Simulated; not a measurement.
**LaP: the effect of functional**

LaP:

```
CELL_PARAMETERS angstrom
0.00000 2.97179 2.97179
2.97179 0.00000 2.97179
2.97179 2.97179 0.00000
ATOMIC_POSITIONS crystal
La 0.00000 0.00000 0.00000
P 0.50000 0.50000 0.50000
```

The cell isn't the ideal one: volume scaled by 0.96.

Alike in all runs:

| Property | Result |
| --- | --- |
| Program | unnamed code |
| Task | single point |
| Potentials or basis | all-electron LAPW, scalar-relativistic |
| Basis error allowed | 0.001 eV/atom |
| k mesh | 8 × 8 × 8 |
| Occupations | fermi-dirac, width 0.05 eV |
| Spin | no spin polarisation |

```csv
functional,cutoff,pressure (GPa)
LDA,155 eV (chosen from the basis error),-0.2
PBEsol,156 eV (chosen from the basis error),?
r2SCAN,156 eV (chosen from the basis error),5.5
```

Task: What does the run with functional PBEsol give?

Result: Pressure 1.4 GPa.

Timing: 3 timed runs behind this (inputs of 2 atoms) needed 2.3 to 3.3 s of wall time each, on 2 threads of AMD EPYC 7R43 (Zen 3). The hosts were shared with other jobs. The program was a development build.
